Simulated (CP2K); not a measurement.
# HfS2 (P-3m1) in CP2K: notebook, part 2 of 3

CP2K 2026.2. The steps go on from the part before.

## (3) Band structure, PBE

Input file hfs2_bands.inp:

```
&GLOBAL
  PROJECT hfs2_bands
  RUN_TYPE ENERGY_FORCE
  PRINT_LEVEL LOW
&END GLOBAL
&FORCE_EVAL
  METHOD QS
  STRESS_TENSOR ANALYTICAL
  &DFT
    BASIS_SET_FILE_NAME BASIS_MOLOPT
    POTENTIAL_FILE_NAME GTH_POTENTIALS
    &MGRID
      CUTOFF 500
      REL_CUTOFF 60
      NGRIDS 4
    &END MGRID
    &QS
      METHOD GPW
      EPS_DEFAULT 1.0E-9
    &END QS
    &KPOINTS
      SCHEME MONKHORST-PACK 8 8 5
      GAMMA_CENTERED T
      SYMMETRY T
      SYMMETRY_BACKEND SPGLIB
    &END KPOINTS
    &SCF
      SCF_GUESS ATOMIC
      EPS_SCF 1.0E-6
      MAX_SCF 100
      ADDED_MOS 15
      CHOLESKY OFF
      EPS_EIGVAL 1.0E-7
      &DIAGONALIZATION ON
        ALGORITHM STANDARD
      &END DIAGONALIZATION
      &MIXING ON
        METHOD BROYDEN_MIXING
        ALPHA 0.4
        BETA 1.5
        NBUFFER 8
      &END MIXING
      &SMEAR ON
        METHOD FERMI_DIRAC
        ELECTRONIC_TEMPERATURE [K] 580.226
      &END SMEAR
    &END SCF
    &XC
      &XC_FUNCTIONAL
        &GGA_X_PBE
        &END GGA_X_PBE
        &GGA_C_PBE
        &END GGA_C_PBE
      &END XC_FUNCTIONAL
    &END XC
    &PRINT
      &KPOINTS ON
      &END KPOINTS
      &MULLIKEN ON
      &END MULLIKEN
      &MO ON
        ENERGIES T
        OCCUPATION_NUMBERS T
        &EACH
          QS_SCF 0
        &END EACH
        ADD_LAST NUMERIC
      &END MO
      &LOWDIN ON
      &END LOWDIN
      &HIRSHFELD ON
        SHAPE_FUNCTION DENSITY
      &END HIRSHFELD
      &BAND_STRUCTURE
        FILE_NAME bands.bs
        ADDED_MOS 2
        &KPOINT_SET
          UNITS B_VECTOR
          NPOINTS 8
          SPECIAL_POINT GAMMA 0.00000000 0.00000000 0.00000000
          SPECIAL_POINT M 0.50000000 0.00000000 0.00000000
          SPECIAL_POINT K 0.33333333 0.33333333 0.00000000
          SPECIAL_POINT GAMMA 0.00000000 0.00000000 0.00000000
          SPECIAL_POINT A 0.00000000 0.00000000 0.50000000
          SPECIAL_POINT L 0.50000000 0.00000000 0.50000000
          SPECIAL_POINT H 0.33333333 0.33333333 0.50000000
          SPECIAL_POINT A 0.00000000 0.00000000 0.50000000
        &END KPOINT_SET
        &KPOINT_SET
          UNITS B_VECTOR
          NPOINTS 8
          SPECIAL_POINT L 0.50000000 0.00000000 0.50000000
          SPECIAL_POINT M 0.50000000 0.00000000 0.00000000
        &END KPOINT_SET
        &KPOINT_SET
          UNITS B_VECTOR
          NPOINTS 8
          SPECIAL_POINT K 0.33333333 0.33333333 0.00000000
          SPECIAL_POINT H 0.33333333 0.33333333 0.50000000
        &END KPOINT_SET
      &END BAND_STRUCTURE
    &END PRINT
  &END DFT
  &SUBSYS
    &CELL
      ABC 3.6396641800 3.6396641800 6.0555624700
      ALPHA_BETA_GAMMA 90.0000000000 90.0000000000 120.0000000002
      PERIODIC XYZ
    &END CELL
    &COORD
      SCALED
      Hf  0.0000000000 0.0000000000 0.0000000000
      S   0.3333333333 0.6666666667 0.2360479500
      S   0.6666666667 0.3333333333 0.7639520500
    &END COORD
    &KIND Hf
      BASIS_SET DZVP-MOLOPT-SR-GTH-q12
      POTENTIAL GTH-PBE-q12
    &END KIND
    &KIND S
      BASIS_SET DZVP-MOLOPT-SR-GTH-q6
      POTENTIAL GTH-PBE-q6
    &END KIND
    &PRINT
      &ATOMIC_COORDINATES ON
      &END ATOMIC_COORDINATES
      &CELL ON
      &END CELL
      &SYMMETRY ON
      &END SYMMETRY
    &END PRINT
  &END SUBSYS
  &PRINT
    &FORCES ON
    &END FORCES
    &STRESS_TENSOR ON
    &END STRESS_TENSOR
  &END PRINT
&END FORCE_EVAL
```

Potentials or basis: GTH_POTENTIALS Hf GTH-PBE-q12, S GTH-PBE-q6; DZVP-MOLOPT-SR-GTH basis.

Launch:

```sh
> OMP_NUM_THREADS=1 cp2k.psmp -i hfs2_bands.inp -o hfs2_bands.out
```

hfs2_bands.out:

```text

 CP2K| version string:                                       CP2K version 2026.2
 CP2K| Input file name                                            hfs2_bands.inp

 GLOBAL| Force Environment number                                              1
 GLOBAL| Basis set file name                                        BASIS_MOLOPT
 GLOBAL| Potential file name                                      GTH_POTENTIALS
 GLOBAL| MM Potential file name                                     MM_POTENTIAL
 GLOBAL| Coordinate file name                                      __STD_INPUT__
 GLOBAL| Method name                                                        CP2K
 GLOBAL| Project name                                                 hfs2_bands
 GLOBAL| Run type                                                   ENERGY_FORCE
 GLOBAL| FFT library                                                       FFTW3
[... 6 lines left out ...]
 GLOBAL| Total number of message passing processes                             1
 GLOBAL| Number of threads for this process                                    1
 GLOBAL| CPU model name                          Intel(R) Xeon(R) Platinum 8488C

 CELL| Volume [angstrom^3]:                                            69.471672
 CELL| Vector a [angstrom]:       3.640     0.000     0.000   |a| =     3.639664
 CELL| Vector b [angstrom]:      -1.820     3.152     0.000   |b| =     3.639664
 CELL| Vector c [angstrom]:       0.000     0.000     6.056   |c| =     6.055562
 CELL| Angle (b,c), alpha [degree]:                                    90.000000
 CELL| Angle (a,c), beta  [degree]:                                    90.000000
 CELL| Angle (a,b), gamma [degree]:                                   120.000000
 CELL| Numerically orthorhombic:                                              NO
 CELL| Periodicity                                                           XYZ

 CELL_REF| Volume [angstrom^3]:                                        69.471672
 CELL_REF| Vector a [angstrom     3.640     0.000     0.000   |a| =     3.639664
 CELL_REF| Vector b [angstrom    -1.820     3.152     0.000   |b| =     3.639664
 CELL_REF| Vector c [angstrom     0.000     0.000     6.056   |c| =     6.055562
 CELL_REF| Angle (b,c), alpha [degree]:                                90.000000
 CELL_REF| Angle (a,c), beta  [degree]:                                90.000000
 CELL_REF| Angle (a,b), gamma [degree]:                               120.000000
 CELL_REF| Numerically orthorhombic:                                          NO
 CELL_REF| Periodicity                                                       XYZ
[... 10 lines left out ...]

  Total number of            - Atomic kinds:                                   2
[... 635 lines left out ...]
                           Hirshfeld Charges

  #Atom  Element  Kind  Ref Charge     Population                    Net charge
      1       Hf     1      12.000         11.618                         0.382
      2       S      2       6.000          6.191                        -0.191
      3       S      2       6.000          6.191                        -0.191

  Total Charge                                                            0.000
 !-----------------------------------------------------------------------------!

 LOWDIN POPULATION ANALYSIS

 #  Atom  Element  Kind  Atomic population                           Net charge
       1     Hf       1         12.350192                             -0.350192
       2     S        2          5.824904                              0.175096
       3     S        2          5.824904                              0.175096
 # Total charge                             24.000000                  0.000000

 KPOINTS| Band Structure Calculation
 KPOINTS| Number of k-point sets                                               3
 KPOINTS| Number of added MOs/bands                                            2
 KPOINTS| Number of k-points in set    1                                      57
 KPOINTS| In units of b-vector [2pi/Bohr]
 KPOINTS| Special point     1       GAMMA     0.000000     0.000000     0.000000
 KPOINTS| Special point     2           M     0.500000     0.000000     0.000000
 KPOINTS| Special point     3           K     0.333333     0.333333     0.000000
 KPOINTS| Special point     4       GAMMA     0.000000     0.000000     0.000000
 KPOINTS| Special point     5           A     0.000000     0.000000     0.500000
 KPOINTS| Special point     6           L     0.500000     0.000000     0.500000
 KPOINTS| Special point     7           H     0.333333     0.333333     0.500000
 KPOINTS| Special point     8           A     0.000000     0.000000     0.500000
 KPOINTS| Number of k-points in set    2                                       9
 KPOINTS| In units of b-vector [2pi/Bohr]
 KPOINTS| Special point     1           L     0.500000     0.000000     0.500000
 KPOINTS| Special point     2           M     0.500000     0.000000     0.000000
 KPOINTS| Number of k-points in set    3                                       9
 KPOINTS| In units of b-vector [2pi/Bohr]
 KPOINTS| Special point     1           K     0.333333     0.333333     0.000000
 KPOINTS| Special point     2           H     0.333333     0.333333     0.500000

 ENERGY| Total FORCE_EVAL ( QS ) energy [hartree]            -69.837103597292838

 FORCES| Atomic forces [hartree/bohr]
 FORCES|   Atom     x               y               z               |f|
 FORCES|      1 -4.46827050E-09 -6.05049391E-08  9.60228515E-09   6.14248889E-08
 FORCES|      2 -5.92018660E-10  7.48521792E-08  1.19270523E-03   1.19270523E-03
 FORCES|      3  5.05163954E-09 -1.43326428E-08 -1.19271478E-03   1.19271478E-03
 FORCES| Sum    -8.64961288E-12  1.45973480E-11  4.94743823E-11
 FORCES| Total atomic force                                       5.23030866E-11

 STRESS| Analytical stress tensor [bar]
 STRESS|                        x                   y                   z
 STRESS|      x       -5.96232722530E+03  -1.48570675732E-02  -5.13414355538E-03
 STRESS|      y       -1.48570675732E-02  -5.96225386393E+03  -8.52424605711E-02
 STRESS|      z       -5.13414355538E-03  -8.52424605711E-02   5.49605167165E+03
 STRESS| 1/3 Trace                                            -2.14284313919E+03
 STRESS| Determinant                                           1.95378638233E+11

 STRESS| Eigenvectors and eigenvalues of the analytical stress tensor [bar]
 STRESS|                        1                   2                   3
 STRESS| Eigenvalues  -5.96233011997E+03  -5.96225096990E+03   5.49605167229E+03
 STRESS|      x           0.981544148964     -0.191235675630     -0.000000448059
 STRESS|      y           0.191235675622      0.981544148938     -0.000007439359
 STRESS|      z           0.000001862461      0.000007216375      0.999999999972
```

bands.bs:

```text
# Set 1: 8 special points, 57 k-points, 29 bands
#  Special point 1          0.00000000     0.00000000     0.00000000  GAMMA
#  Special point 2          0.50000000     0.00000000     0.00000000  M
#  Special point 3          0.33333333     0.33333333     0.00000000  K
#  Special point 4          0.00000000     0.00000000     0.00000000  GAMMA
#  Special point 5          0.00000000     0.00000000     0.50000000  A
#  Special point 6          0.50000000     0.00000000     0.50000000  L
#  Special point 7          0.33333333     0.33333333     0.50000000  H
#  Special point 8          0.00000000     0.00000000     0.50000000  A
#  Point 1      Spin 1:     0.00000000     0.00000000     0.00000000       0.01754386
#   Band    Energy [eV]     Occupation
       1   -55.60286117     2.00000000
       2   -26.12882077     2.00000000
       3   -26.03230805     2.00000000
       4   -26.03230638     2.00000000
       5    -8.35840480     2.00000000
       6    -6.65284597     2.00000000
[... 21 lines left out ...]
      28    24.52629300     0.00000000
[... 1425 lines left out ...]
      28    23.66875845     0.00000000
      29    24.06394159     0.00000000
#  Point 48     Spin 1:     0.35416666     0.29166666     0.50000000       0.01754386
#   Band    Energy [eV]     Occupation
       1   -55.59543759     2.00000000
       2   -26.17484878     2.00000000
       3   -26.14960896     2.00000000
       4   -26.09022042     2.00000000
       5    -6.82251284     2.00000000
       6    -6.
```

Results:

```
Free energy             : -1900.3642 eV
Pressure                : -0.2 GPa
Largest force           : 0.061 eV/Å
Band gap on the k mesh  : 1.31 eV, indirect (least direct gap 2.02 eV)
Band gap along the path : 1.30 eV, indirect (least direct gap 2.05 eV)
Mulliken charges        : Hf +0.22; S -0.11 e
Hirshfeld charges       : Hf +0.38; S -0.19 e
```

Forces in eV/Å, atoms in the order of the input:
```
Hf   0.000  0.000  0.000
S    0.000  0.000  0.061
S    0.000  0.000 -0.061
```

Stress tensor (GPa, compression positive):
```
-0.60  0.00  0.00
 0.00 -0.60  0.00
 0.00  0.00  0.55
```

Levels at the corners of the path, in eV from the valence-band top:
| point | band 10 | band 11 | band 12 | band 13 | band 14 | band 15 |
| --- | --- | --- | --- | --- | --- | --- |
| Γ | -0.08 | -0.08 | -0.07 | 2.02 | 2.02 | 2.83 |
| M | -2.39 | -1.73 | -1.26 | 1.41 | 4.00 | 4.04 |
| K | -2.03 | -2.03 | -1.61 | 2.72 | 3.78 | 3.78 |
| Γ | -0.08 | -0.08 | -0.07 | 2.02 | 2.02 | 2.83 |
| A | -1.60 | -0.17 | -0.17 | 2.00 | 2.00 | 2.98 |
| L | -2.28 | -1.09 | -0.88 | 1.30 | 3.98 | 4.07 |
| H | -2.00 | -1.76 | -1.76 | 2.84 | 3.53 | 3.53 |
| A | -1.60 | -0.17 | -0.17 | 2.00 | 2.00 | 2.98 |
| L | -2.28 | -1.09 | -0.88 | 1.30 | 3.98 | 4.07 |
| M | -2.39 | -1.73 | -1.26 | 1.41 | 4.00 | 4.04 |
| K | -2.03 | -2.03 | -1.61 | 2.72 | 3.78 | 3.78 |
| H | -2.00 | -1.76 | -1.76 | 2.84 | 3.53 | 3.53 |

Caveat: Mulliken charges move with the basis; spin-orbit coupling is left out, which moves the levels of the heavy elements; this functional lacks dispersion, which binds the layers, so the pressure and a relaxed spacing across them are unreliable; the basis of atomic orbitals isn't converged, which shifts pressures, moduli and gaps.

## (4) Band structure, PBE

hfs2_bands.inp: that of step 3 with these lines changed.

```diff
@@ -9,4 +9,4 @@
   &DFT
-    BASIS_SET_FILE_NAME BASIS_MOLOPT
-    POTENTIAL_FILE_NAME GTH_POTENTIALS
+    BASIS_SET_FILE_NAME BASIS_MOLOPT_UZH
+    POTENTIAL_FILE_NAME POTENTIAL_UZH
     &MGRID
@@ -116,3 +116,3 @@
     &KIND Hf
-      BASIS_SET DZVP-MOLOPT-SR-GTH-q12
+      BASIS_SET DZVP-MOLOPT-PBE-GTH-q12
       POTENTIAL GTH-PBE-q12
@@ -120,3 +120,3 @@
     &KIND S
-      BASIS_SET DZVP-MOLOPT-SR-GTH-q6
+      BASIS_SET DZVP-MOLOPT-PBE-GTH-q6
       POTENTIAL GTH-PBE-q6
```

Potentials or basis: POTENTIAL_UZH Hf GTH-PBE-q12, S GTH-PBE-q6; DZVP-MOLOPT-PBE-GTH basis.

Launch:

```sh
> OMP_NUM_THREADS=1 cp2k.psmp -i hfs2_bands.inp -o hfs2_bands.out
```

The run converged. Its results:

```
Free energy             : -1901.8590 eV
Pressure                : 0.7 GPa
Largest force           : 0.170 eV/Å
Band gap on the k mesh  : 1.26 eV, indirect (least direct gap 1.97 eV)
Band gap along the path : 1.24 eV, indirect (least direct gap 2.03 eV)
Mulliken charges        : Hf +0.18; S -0.09 e
Hirshfeld charges       : Hf +0.37; S -0.18 e
```

Forces on the atoms (eV/Å):
```
Hf   0.000  0.000  0.000
S    0.000  0.000  0.170
S    0.000  0.000 -0.170
```

Stress tensor (GPa, compression positive):
```
0.32 0.00 0.00
0.00 0.32 0.00
0.00 0.00 1.38
```

Levels at the corners of the path, in eV from the valence-band top:
```
point  band 8  band 9  band 10  band 11  band 12  band 13  band 14  band 15  band 16  band 17
    Γ   -2.76   -2.76    -0.07    -0.07    -0.07     2.07     2.07     2.81     5.65     5.65
    M   -2.86   -2.44    -2.36    -1.73    -1.26     1.38     4.13     4.18     6.53     6.70
    K   -3.46   -3.46    -2.01    -2.01    -1.62     2.70     3.80     3.80     5.83     5.83
    Γ   -2.76   -2.76    -0.07    -0.07    -0.07     2.07     2.07     2.81     5.65     5.65
    A   -2.74   -2.74    -1.59    -0.16    -0.16     2.04     2.04     3.02     5.96     5.96
    L   -3.30   -2.54    -2.24    -1.09    -0.90     1.24     4.12     4.21     6.11     6.51
    H   -3.60   -3.60    -2.01    -1.74    -1.74     2.86     3.54     3.54     6.40     6.40
    A   -2.74   -2.74    -1.59    -0.16    -0.16     2.04     2.04     3.02     5.96     5.96
    L   -3.30   -2.54    -2.24    -1.09    -0.90     1.24     4.12     4.21     6.11     6.51
    M   -2.86   -2.44    -2.36    -1.73    -1.26     1.38     4.13     4.18     6.53     6.70
    K   -3.46   -3.46    -2.01    -2.01    -1.62     2.70     3.80     3.80     5.83     5.83
    H   -3.60   -3.60    -2.01    -1.74    -1.74     2.86     3.54     3.54     6.40     6.40
```

Caveat: Mulliken charges move with the basis; spin-orbit coupling is left out, which moves the levels of the heavy elements; this functional lacks dispersion, which binds the layers, so the pressure and a relaxed spacing across them are unreliable; the basis of atomic orbitals isn't converged, which shifts pressures, moduli and gaps.

## (5) Band structure, PBE

hfs2_bands.inp: that of step 4 with these lines changed.

```diff
@@ -9,3 +9,3 @@
   &DFT
-    BASIS_SET_FILE_NAME BASIS_MOLOPT_UZH
+    BASIS_SET_FILE_NAME BASIS_ccGRB_UZH
     POTENTIAL_FILE_NAME POTENTIAL_UZH
@@ -116,3 +116,3 @@
     &KIND Hf
-      BASIS_SET DZVP-MOLOPT-PBE-GTH-q12
+      BASIS_SET ccGRB-D-q12
       POTENTIAL GTH-PBE-q12
@@ -120,3 +120,3 @@
     &KIND S
-      BASIS_SET DZVP-MOLOPT-PBE-GTH-q6
+      BASIS_SET ccGRB-D-q6
       POTENTIAL GTH-PBE-q6
```

Potentials or basis: POTENTIAL_UZH Hf GTH-PBE-q12, S GTH-PBE-q6; ccGRB-D basis.

Launch:

```sh
> OMP_NUM_THREADS=1 cp2k.psmp -i hfs2_bands.inp -o hfs2_bands.out
```

Hardware: 1 thread of Intel Xeon Platinum 8488C (Sapphire Rapids), shared host.

The run converged. Its results:

```
Free energy             : -1903.1124 eV
Pressure                : 1.4 GPa
Largest force           : 0.173 eV/Å
Band gap on the k mesh  : 1.31 eV, indirect (least direct gap 2.01 eV)
Band gap along the path : 1.29 eV, indirect (least direct gap 2.07 eV)
Mulliken charges        : Hf +0.60; S -0.30 e
Hirshfeld charges       : Hf +0.38; S -0.19 e
```

Forces in eV/Å, atoms in the order of the input:
```
Hf   0.000  0.000  0.000
S    0.000  0.000  0.173
S    0.000  0.000 -0.173
```

Stress tensor (GPa, compression positive):
```
1.22 0.00 0.00
0.00 1.22 0.00
0.00 0.00 1.88
```

Levels at the corners of the path, in eV from the valence-band top:
```tsv
point	band 8	band 9	band 10	band 11	band 12	band 13	band 14	band 15	band 16	band 17
Γ	-2.75	-2.75	-0.07	-0.06	-0.06	2.12	2.12	2.90	5.82	5.82
M	-2.82	-2.42	-2.34	-1.72	-1.23	1.43	4.15	4.19	6.64	6.74
K	-3.44	-3.44	-1.99	-1.99	-1.59	2.73	3.82	3.82	5.90	5.90
Γ	-2.75	-2.75	-0.07	-0.06	-0.06	2.12	2.12	2.90	5.82	5.82
A	-2.72	-2.72	-1.60	-0.15	-0.15	2.09	2.09	3.15	6.13	6.13
L	-3.27	-2.53	-2.22	-1.06	-0.88	1.29	4.14	4.23	6.23	7.39
H	-3.59	-3.59	-1.98	-1.72	-1.72	2.88	3.55	3.55	6.46	6.46
A	-2.72	-2.72	-1.60	-0.15	-0.15	2.09	2.09	3.15	6.13	6.13
L	-3.27	-2.53	-2.22	-1.06	-0.88	1.29	4.14	4.23	6.23	7.39
M	-2.82	-2.42	-2.34	-1.72	-1.23	1.43	4.15	4.19	6.64	6.74
K	-3.44	-3.44	-1.99	-1.99	-1.59	2.73	3.82	3.82	5.90	5.90
H	-3.59	-3.59	-1.98	-1.72	-1.72	2.88	3.55	3.55	6.46	6.46
```

Caveat: Mulliken charges move with the basis; spin-orbit coupling is left out, which moves the levels of the heavy elements; this functional lacks dispersion, which binds the layers, so the pressure and a relaxed spacing across them are unreliable; the basis of atomic orbitals isn't converged, which shifts pressures, moduli and gaps.

## (6) The runs side by side

| potentials or basis | ADDED_MOS | gap on the mesh (eV) | pressure (GPa) | largest force (eV/Å) |
| --- | --- | --- | --- | --- |
| GTH_POTENTIALS Hf GTH-PBE-q12, S GTH-PBE-q6; SZV-MOLOPT-SR-GTH basis | [6] | 0.97 | -10.0 | 1.64 |
| GTH_POTENTIALS Hf GTH-PBE-q12, S GTH-PBE-q6; DZVP-MOLOPT-SR-GTH basis | [15] | 1.31 | -0.2 | 0.06 |
| POTENTIAL_UZH Hf GTH-PBE-q12, S GTH-PBE-q6; DZVP-MOLOPT-PBE-GTH basis | [15] | 1.26 | 0.7 | 0.17 |
| POTENTIAL_UZH Hf GTH-PBE-q12, S GTH-PBE-q6; ccGRB-D basis | [15] | 1.31 | 1.4 | 0.17 |

Alike in all rows: task band structure; level PBE; no spin polarisation; cell as given; k mesh 8 × 8 × 5; smearing fermi-dirac 0.05 eV.

Caveats: spin-orbit coupling is left out, which moves the levels of the heavy elements; this functional lacks dispersion, which binds the layers, so the pressure and a relaxed spacing across them are unreliable; the basis of atomic orbitals isn't converged, which shifts pressures, moduli and gaps; a minimal basis gives rough bond lengths, pressures and levels (some runs); forces of over 1 eV/Å show positions far from the minimum, so gaps and moduli don't describe the material at rest (some runs).

Absolute energies hang on the potentials; compare differences alone.

(Continued in part 3 of 3.)
